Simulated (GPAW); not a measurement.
# Cu3Au (Auricupride) (Pm-3m) in GPAW: a series of runs

The runs below take Cu3Au (Auricupride) through relaxation of cell and atoms, with BLYP+D3(BJ), BLYP+D4.

All numbers are computed with GPAW 26.7.0; they aren't measurements. Logs are shortened: lines on timing, memory, paths and dates and some standing lists are left out, and cuts for length are marked. The log counts tension as positive stress, the text compression.

**1. The structure**

The structure is cubic, space group Pm-3m (No. 221). The conventional cell has a = 3.740 Å, b = 3.740 Å, c = 3.740 Å, α = 90.00°, β = 90.00°, γ = 90.00°. Au (site symmetry m-3m) is surrounded by 12 Cu at 2.64 Å. Cu (site symmetry 4/mmm) is surrounded by 4 Au at 2.64 Å and 8 Cu at 2.64 Å.

**2. Relaxation of cell and atoms, BLYP+D3(BJ)**

run.py reads:

```python
from ase import Atoms
from ase.calculators.mixing import SumCalculator
from ase.filters import FrechetCellFilter
from ase.io import write
from ase.optimize import BFGS
from dftd3.ase import DFTD3
from gpaw import GPAW, PW, setup_paths

setup_paths.insert(0, '.')

atoms = Atoms(['Au', 'Cu', 'Cu', 'Cu'],
              cell=[[3.74, 0.0, 0.0],
                    [0.0, 3.74, 0.0],
                    [0.0, 0.0, 3.74]],
              scaled_positions=[[0.0, 0.0, 0.0],
                                [0.5, 0.5, 0.0],
                                [0.5, 0.0, 0.5],
                                [0.0, 0.5, 0.5]],
              pbc=True)

calc = GPAW(mode=PW(600),
            xc='BLYP',
            kpts={'size': (7, 7, 7), 'gamma': True},
            occupations={'name': 'fermi-dirac', 'width': 0.05},
            nbands=42,
            convergence={'density': 1e-05, 'forces': 0.0001},
            eigensolver='davidson',
            maxiter=150,
            txt='gpaw.txt')
atoms.calc = SumCalculator([calc, DFTD3(method='blyp', damping='d3bj')])
opt = BFGS(FrechetCellFilter(atoms), trajectory='relax.traj', logfile='-')
done = opt.run(fmax=0.01, steps=40)
calc.write('gs.gpw')
write('result.traj', atoms)
print('Converged:', done)
print('Cell:', atoms.cell.cellpar().round(4))
print('Volume:', round(atoms.get_volume(), 4))
print(atoms.get_scaled_positions().round(5))
```

Potentials or basis: PAW data sets generated in the run's folder for this functional, pw.

Run with:

```sh
$ gpaw-setup -f BLYP Au Cu
$ OMP_NUM_THREADS=1 python run.py
```

gpaw.txt:

```text
__  _  _
 | _ |_)|_||  |
 |__||  | ||/\| - 26.7.0

Input parameters:
  mode=PW(ecut=600.0),
  convergence={'density': 1e-05, 'forces': 0.0001},
  eigensolver=Davidson(niter=2),
  kpts=MonkhorstPack(size=(7, 7, 7), gamma=True),
  maxiter=150,
  nbands=42,
  occupations=Occupations(name='fermi-dirac', width=0.05),
  xc=XC(name='BLYP')

Diagonalizing LCAO Hamiltonian
Converting LCAO to pw mode
   .--------.
  /|        |
 * |        |
 |Cu        |
 | |        |
 | .-Cu-----.
 |/    Cu  /
 Au-------*

Atoms  # Å, Bohr magnetons
|   | symbol |        x |        y |        z |    initial magnetic moments |
|---|--------|----------|----------|----------|-----------------------------|
| 0 |     Au | 0.000000 | 0.000000 | 0.000000 | ( 0.0000,  0.0000,  0.0000) |
| 1 |     Cu | 1.870000 | 1.870000 | 0.000000 | ( 0.0000,  0.0000,  0.0000) |
| 2 |     Cu | 1.870000 | 0.000000 | 1.870000 | ( 0.0000,  0.0000,  0.0000) |
| 3 |     Cu | 0.000000 | 1.870000 | 1.870000 | ( 0.0000,  0.0000,  0.0000) |

Unit cell  # Å
| periodic |        x |        y |        z |  lengths |    angles |
|----------|----------|----------|----------|----------|-----------|
|      yes | 3.740000 | 0.000000 | 0.000000 | 3.740000 | 90.000000 |
|      yes | 0.000000 | 3.740000 | 0.000000 | 3.740000 | 90.000000 |
|      yes | 0.000000 | 0.000000 | 3.740000 | 3.740000 | 90.000000 |

Number of symmetries: 48
Symmetry operations  # r_c * U_cc + t_c -> r_c
|    | kind |            matrix            |
|----|------|------------------------------|
|  0 |  E   |  1, 0, 0,  0, 1, 0,  0, 0, 1 |
|  1 |  σ   |  1, 0, 0,  0, 1, 0,  0, 0,-1 |
|  2 |  σ   |  1, 0, 0,  0, 0, 1,  0, 1, 0 |
|  3 |  C4  |  1, 0, 0,  0, 0, 1,  0,-1, 0 |
|  4 |  C4  |  1, 0, 0,  0, 0,-1,  0, 1, 0 |
|  5 |  σ   |  1, 0, 0,  0, 0,-1,  0,-1, 0 |
|  6 |  σ   |  1, 0, 0,  0,-1, 0,  0, 0, 1 |
|  7 |  C2  |  1, 0, 0,  0,-1, 0,  0, 0,-1 |
|  8 |  σ   |  0, 1, 0,  1, 0, 0,  0, 0, 1 |
[... 174 lines left out ...]
SCF iterations
|iter     | |      energy | eigst |  dens |force |
|---------|-|-------------|-------|-------|------|
|iter:   1| |  -13.213412 | -0.01 |       |      |
|iter:   2| |  -12.542591 | -2.14 | -1.02 |      |
|iter:   3| |  -11.125342 | -1.35 | -1.09 |      |
|iter:   4| |  -11.061113 | -3.11 | -1.95 |      |
|iter:   5| |  -11.046519 | -3.76 | -2.16 |      |
|iter:   6| |  -11.035085 | -3.75 | -2.23 |      |
|iter:   7| |  -11.034832c| -4.59 | -2.93 |      |
|iter:   8| |  -11.034815c| -5.26 | -3.43 |      |
|iter:   9| |  -11.034815c| -6.26 | -4.12 |      |
|iter:  10| |  -11.034815c| -7.25 | -4.50 |      |
|iter:  11| |  -11.034815c| -8.10c| -5.07c|      |
|iter:  12| |  -11.034815c| -8.89c| -5.36c|-22.68c|

Converged in 12 steps
Energy contributions relative to reference atoms: (reference = -651719.446551)

Energy contributions:
  Kinetic:          -5.905920
  Coulomb:           0.798763
  Zero:              0.115372
  External:          0.000000
  Xc:               -6.036814
[... 266 lines left out ...]
|iter:   4| |  -11.024863c| -6.61 | -3.75 |      |
|iter:   5| |  -11.024869c| -6.27 | -3.93 |      |
|iter:   6| |  -11.024870c| -7.34 | -4.51 |      |
|iter:   7| |  -11.024870c| -7.95c| -4.77 |      |
|iter:   8| |  -11.024870c| -8.93c| -5.07c|      |
|iter:   9| |  -11.024870c| -9.80c| -5.59c|-23.81c|

Converged in 9 steps
Energy contributions relative to reference atoms: (reference = -651719.446551)

Energy contributions:
  Kinetic:          -5.480514
  Coulomb:           0.444751
  Zero:              0.116219
  External:          0.000000
  Xc:               -6.099108
  Entropy:          -0.012435
  Spinorbit:         0.000000
  ----------------------------
  Free energy:     -11.031087
  Extrapolated:    -11.024870
[... 31 lines left out ...]
Stress tensor  # eV/Ang^3
|         x |         y |         z |
|-----------|-----------|-----------|
| -0.098403 |  0.000000 |  0.000000 |
|  0.000000 | -0.098403 |  0.000000 |
|  0.000000 |  0.000000 | -0.098403 |

Forces  # eV/Ang
|        x |        y |       z |
|----------|----------|---------|
| -0.00000 | -0.00000 | 0.00000 |  # Au   0
| -0.00000 |  0.00000 | 0.00000 |  # Cu   1
| -0.00000 | -0.00000 | 0.00000 |  # Cu   2
|  0.00000 |  0.00000 | 0.00000 |  # Cu   3

Interpolating wave functions to new cell

        Cu
            Cu
             Cu
       Au

Atoms  # Å, Bohr magnetons
|   | symbol |         x |         y |        z |    initial magnetic moments |
|---|--------|-----------|-----------|----------|-----------------------------|
| 0 |     Au |  0.000000 | -0.000000 | 0.000000 | ( 0.0000,  0.0000,  0.0000) |
| 1 |     Cu |  1.861300 |  1.861300 | 0.000000 | ( 0.0000,  0.0000,  0.0000) |
| 2 |     Cu |  1.861300 |  0.000000 | 1.861300 | ( 0.0000,  0.0000,  0.0000) |
| 3 |     Cu | -0.000000 |  1.861300 | 1.861300 | ( 0.0000,  0.0000,  0.0000) |

Unit cell  # Å
| periodic |         x |        y |         z |  lengths |    angles |
|----------|-----------|----------|-----------|----------|-----------|
|      yes |  3.722601 | 0.000000 | -0.000000 | 3.722601 | 90.000000 |
|      yes |  0.000000 | 3.722601 |  0.000000 | 3.722601 | 90.000000 |
|      yes | -0.000000 | 0.000000 |  3.722601 | 3.722601 | 90.000000 |

Number of symmetries: 48
Symmetry operations  # r_c * U_cc + t_c -> r_c
|    | kind |            matrix            |
|----|------|------------------------------|
|  0 |  E   |  1, 0, 0,  0, 1, 0,  0, 0, 1 |
|  1 |  σ   |  1, 0, 0,  0, 1, 0,  0, 0,-1 |
|  2 |  σ   |  1, 0, 0,  0, 0, 1,  0, 1, 0 |
|  3 |  C4  |  1, 0, 0,  0, 0, 1,  0,-1, 0 |
|  4 |  C4  |  1, 0, 0,  0, 0,-1,  0, 1, 0 |
|  5 |  σ   |  1, 0, 0,  0, 0,-1,  0,-1, 0 |
|  6 |  σ   |  1, 0, 0,  0,-1, 0,  0, 0, 1 |
|  7 |  C2  |  1, 0, 0,  0,-1, 0,  0, 0,-1 |
|  8 |  σ   |  0, 1, 0,  1, 0, 0,  0, 0, 1 |
[... 174 lines left out ...]
SCF iterations
|iter     | |      energy | eigst |  dens |force |
|---------|-|-------------|-------|-------|------|
|iter:   1| |  -10.973524 |       |       |      |
|iter:   2| |  -10.968606 | -4.54 | -2.07 |      |
|iter:   3| |  -10.957418c| -3.43 | -2.13 |      |
|iter:   4| |  -10.957395c| -5.03 | -2.96 |      |
|iter:   5| |  -10.957628c| -4.67 | -3.13 |      |
|iter:   6| |  -10.957628c| -5.78 | -3.80 |      |
|iter:   7| |  -10.957628c| -6.40 | -4.00 |      |
|iter:   8| |  -10.957627c| -7.37 | -4.29 |      |
|iter:   9| |  -10.957627c| -8.21c| -4.76 |      |
|iter:  10| |  -10.957627c| -9.62c| -5.97c|      |
|iter:  11| |  -10.957627c|-10.16c| -6.02c|-23.14c|

Converged in 11 steps
Energy contributions relative to reference atoms: (reference = -651719.446551)

Energy contributions:
  Kinetic:          -2.770469
  Coulomb:          -1.808286
  Zero:              0.121874
  External:          0.000000
  Xc:               -6.494503
  Entropy:          -0.012487
  Spinorbit:         0.000000
  ----------------------------
  Free energy:     -10.963871
  Extrapolated:    -10.957627
[... 31 lines left out ...]
Stress tensor  # eV/Ang^3
|         x |         y |         z |
|-----------|-----------|-----------|
| -0.113362 |  0.000000 |  0.000000 |
|  0.000000 | -0.113362 |  0.000000 |
|  0.000000 |  0.000000 | -0.113362 |

Forces  # eV/Ang
|        x |        y |        z |
|----------|----------|----------|
|  0.00000 | -0.00000 |  0.00000 |  # Au   0
| -0.00000 |  0.00000 | -0.00000 |  # Cu   1
| -0.00000 | -0.00000 |  0.00000 |  # Cu   2
|  0.00000 |  0.00000 | -0.00000 |  # Cu   3

# Writing to gs.gpw (mode='')
```

It took 80 s on 1 thread of Arm Neoverse V2, shared host; peak memory 0.22 GiB.

Results:

```
Free energy                            : -16.5125 eV
Relaxed volume                         : 12.90 Å³/atom
Relaxed cell                           : a = 3.723 Å, b = 3.723 Å, c = 3.723 Å, α = 90.00°, β = 90.00°, γ = 90.00°
Space group after relaxing (to 0.05 Å) : Pm-3m (No. 221)
Energy gained by relaxing              : 1.0 meV/atom
Ionic steps                            : 3
Pressure after relaxing                : 0.0 GPa
Band gap on the k mesh                 : none (metal or under the smearing width)
Dispersion energy per atom             : -1.387 eV
```

The path:
```
step  energy change (eV)  largest force (eV/Å)  pressure (GPa)  volume (Å³)
   1              0.0000                0.0000           -2.20        52.31
   2             -0.0011                0.0000           -1.90        52.21
   3             -0.0039                0.0000            0.05        51.59
```

Final structure:
```
CELL_PARAMETERS angstrom
3.72260 0.00000 0.00000
0.00000 3.72260 0.00000
0.00000 0.00000 3.72260
ATOMIC_POSITIONS crystal
Au 0.00000 0.00000 0.00000
Cu 0.50000 0.50000 0.00000
Cu 0.50000 0.00000 0.50000
Cu 0.00000 0.50000 0.50000
```

Caveat: with these Cu and Au data sets, volumes or pressures lay over 1.5 % or 2 GPa off other programs in two to four cells of ten; the real-space grid changes only in steps as the cell moves; pairwise dispersion overbinds metals, which lowers pressure and volume. Spin-orbit coupling is left out, which matters for the levels of Au.

**3. Relaxation of cell and atoms, BLYP+D4**

run.py reads:

```python
from ase.calculators.mixing import SumCalculator
from ase.filters import FrechetCellFilter
from ase.io import read, write
from ase.optimize import BFGS
from dftd4.ase import DFTD4
from gpaw import GPAW, PW, setup_paths

setup_paths.insert(0, '.')

atoms = read('POSCAR')

calc = GPAW(mode=PW(600),
            xc='BLYP',
            kpts={'size': (7, 7, 7), 'gamma': True},
            occupations={'name': 'fermi-dirac', 'width': 0.05},
            nbands=42,
            convergence={'density': 1e-05, 'forces': 0.0001},
            eigensolver='davidson',
            maxiter=150,
            txt='gpaw.txt')
atoms.calc = SumCalculator([calc, DFTD4(method='blyp')])
opt = BFGS(FrechetCellFilter(atoms), trajectory='relax.traj', logfile='-')
done = opt.run(fmax=0.02, steps=100)
calc.write('gs.gpw')
write('result.traj', atoms)
print('Converged:', done)
print('Cell:', atoms.cell.cellpar().round(4))
print('Volume:', round(atoms.get_volume(), 4))
print(atoms.get_scaled_positions().round(5))
```

POSCAR reads:

```
Cu3Au
1.0
    3.7400000000      0.0000000000      0.0000000000
    0.0000000000      3.7400000000      0.0000000000
    0.0000000000      0.0000000000      3.7400000000
Au Cu
1 3
Direct
    0.0000000000      0.0000000000      0.0000000000
    0.5000000000      0.5000000000      0.0000000000
    0.5000000000      0.0000000000      0.5000000000
    0.0000000000      0.5000000000      0.5000000000
```

Potentials or basis: PAW data sets generated in the run's folder for this functional, pw.

Run with:

```sh
$ gpaw-setup -f BLYP Au Cu
$ OMP_NUM_THREADS=1 python run.py
```

It took 86 s on 1 thread of Arm Neoverse V2, shared host; peak memory 0.25 GiB.

The run converged. Its results:

- Free energy: -15.5121 eV
- Relaxed volume: 13.27 Å³/atom
- Relaxed cell: a = 3.758 Å, b = 3.758 Å, c = 3.758 Å, α = 90.00°, β = 90.00°, γ = 90.00°
- Space group after relaxing (to 0.05 Å): Pm-3m (No. 221)
- Energy gained by relaxing: 1.7 meV/atom
- Ionic steps: 3
- Pressure after relaxing: 0.0 GPa
- Band gap on the k mesh: none (metal or under the smearing width)
- Dispersion energy per atom: -1.100 eV

The path:
| step | energy change (eV) | largest force (eV/Å) | pressure (GPa) | volume (Å³) |
| --- | --- | --- | --- | --- |
| 1 | 0.0000 | 0.0000 | 2.33 | 52.31 |
| 2 | -0.0015 | 0.0000 | 2.00 | 52.42 |
| 3 | -0.0066 | 0.0000 | 0.00 | 53.09 |

Final structure:
```
Au Cu
1.0
     3.75843    0.00000    0.00000
     0.00000    3.75843    0.00000
     0.00000    0.00000    3.75843
Au Cu
1 3
Direct
  0.00000 0.00000 0.00000
  0.50000 0.50000 0.00000
  0.50000 0.00000 0.50000
  0.00000 0.50000 0.50000
```

Levels at points of the mesh, in eV from the Fermi level:
```
           k point  band 18  band 19  band 20  band 21  band 22  band 23  band 24  band 25  band 26  band 27
(0.00, 0.00, 0.00)    -1.53    -1.38    -1.38    -1.38     1.46     1.46     1.46     6.03     7.45     7.45
```

Caveat: with these Cu and Au data sets, volumes or pressures lay over 1.5 % or 2 GPa off other programs in two to four cells of ten; the real-space grid changes only in steps as the cell moves; pairwise dispersion overbinds metals, which lowers pressure and volume. The run has no spin-orbit coupling, so splittings on Au are missing.
